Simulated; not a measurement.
The cell is a 6-atom cell of MgF2 (Imma) from a materials database; cell and atoms were relaxed with r2SCAN. The symmetry is Imma (No. 74, orthorhombic); conventional cell a = 3.859 Å, b = 6.336 Å, c = 8.850 Å, 18.03 Å³ an atom. Around Mg lie 5 F at 1.87–2.01 Å; around F lie 3 Mg at 1.98–2.01 Å; around F lie 2 Mg at 1.87 Å.

3 runs of the program on this cell differ in the functional (and in the settings that go with it). Levels are in eV from each run's valence top; v1 is the last filled band, c1 the first empty one.

Run A, mean stress 0.0 GPa (compression positive):

| point | v4 | v3 | v2 | v1 | c1 | c2 |
| --- | --- | --- | --- | --- | --- | --- |
| Γ | -0.67 | -0.24 | -0.17 | -0.08 | 7.33 | 12.52 |
| X | -0.54 | -0.24 | -0.23 | -0.21 | 9.47 | 10.04 |
| F₂ | -0.63 | -0.24 | -0.13 | -0.07 | 10.80 | 11.32 |

Run B, mean stress +0.4 GPa (compression positive):

| point | v4 | v3 | v2 | v1 | c1 | c2 |
| --- | --- | --- | --- | --- | --- | --- |
| Γ | -0.66 | -0.27 | -0.16 | -0.07 | 9.38 | 14.63 |
| X | -0.54 | -0.26 | -0.26 | -0.20 | 11.49 | 12.14 |
| F₂ | -0.62 | -0.23 | -0.12 | -0.07 | 12.82 | 13.38 |

Run C, mean stress +0.4 GPa (compression positive):

| point | v4 | v3 | v2 | v1 | c1 | c2 |
| --- | --- | --- | --- | --- | --- | --- |
| Γ | -0.66 | -0.26 | -0.16 | -0.07 | 8.60 | 13.83 |
| X | -0.54 | -0.26 | -0.26 | -0.20 | 10.72 | 11.35 |
| F₂ | -0.62 | -0.23 | -0.13 | -0.07 | 12.04 | 12.59 |

Question: Match the runs to r2SCAN, HSE06, PBE0.

Answer: A is r2SCAN, B is PBE0, C is HSE06. In order of the gap: r2SCAN 7.33, HSE06 8.60, PBE0 9.38 eV. The stress vanishes for r2SCAN, which relaxed the cell.

Calculated for a static, non-magnetic cell.

The stress of a hybrid is loosely converged in these runs.

The meshes of the hybrids are coarse, so their gaps aren't converged to the digits shown.

For some runs the program warns that the potential is rough where the density is thin, which bears on empty states near the vacuum.

Wall times with 6 atoms in the input: PBE band structure, 4.7 s; r2SCAN single point, 7.3 s; r2SCAN relaxation, 29 s; PBE relaxation, 31 s; HSE06 single point, 64 s; PBE0 single point, 71 s. They ran on 4 threads of Intel Xeon Platinum 8488C (Sapphire Rapids). Launch command: `dft run input.yaml --threads 4 --pin off --max-ram 6451MiB --backend cpu --events-out ev --progress --plain --runs-dir out`. This isn't a like-for-like benchmark. The hosts were shared, and the program was a development build.
